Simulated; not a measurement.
## ZnAg: from pressures at one cell to lattice constants

```yaml
crystal:
  lattice:
    - [3.15600, 0.00000, 0.00000]
    - [0.00000, 3.15600, 0.00000]
    - [0.00000, 0.00000, 3.15600]
  atoms:
    - { symbol: Zn, position: [0.50000, 0.50000, 0.50000] }
    - { symbol: Ag, position: [0.00000, 0.00000, 0.00000] }
```

Conventional cell: a = 3.156 Å, b = 3.156 Å, c = 3.156 Å, α = 90.00°, β = 90.00°, γ = 90.00°. Zn (atom 1) has 8 Ag at 2.73 Å as nearest neighbours. Ag (atom 2) has 8 Zn at 2.73 Å as nearest neighbours.

The cell is COD entry 9008800, as deposited and not checked against the literature; nothing was relaxed.

All-electron LAPW, scalar-relativistic.

The runs use a Γ-centred 10×10×10 k mesh, Fermi–Dirac smearing of 0.03 eV, basis error target 1 meV/atom, no spin polarisation.

With PBE, a Birch–Murnaghan fit over five volumes gives V0 = 16.13 Å³/atom, B0 = 92.1 GPa and B0′ = 5.56. At the listed cell (15.72 Å³/atom) the functionals give these pressures:

```csv
functional,P (GPa)
PBE,2.55
LDA,-8.21
PBEsol,-3.88
r²SCAN,-1.48
```

Taking the stiffness at this cell, B = B0 + B0′P = 106.2 GPa, to hold for all functionals, estimate each one's zero-pressure volume for this shape.

Murnaghan's form from the cell, V0 = V (1 − B0′P/B)^(−1/B0′), gives LDA 14.74, PBEsol 15.20, r²SCAN 15.51 Å³/atom, against 16.13 for PBE; in length, LDA -3.0 %, PBEsol -1.9 %, r²SCAN -1.3 % from PBE. Each functional's own stiffness differs, by 20 to 30 % at times, and the shifts of volume are uncertain by as much.

A second PBEsol run at V/V(cell) = 0.96 gives 0.45 GPa. Use both PBEsol points to improve its estimate.

The mean modulus over that step is −ΔP/Δln V = 106 GPa. A Murnaghan curve with the same B0′ through both points has B0 = 116 GPa and V0 = 15.15 Å³/atom, which replaces the first estimate of 15.20.

A second r²SCAN run at V/V(cell) = 0.96 gives 3.09 GPa. Use both r²SCAN points to improve its estimate.

The mean modulus over that step is −ΔP/Δln V = 112 GPa. A Murnaghan curve with the same B0′ through both points has B0 = 108 GPa and V0 = 15.50 Å³/atom, which confirms the first estimate of 15.51.

Cost: 10 timed runs behind this (inputs of 2 atoms) took 7.3 to 19 s of wall time each (median 12 s), on one thread (processor not recorded). The program was a development build.
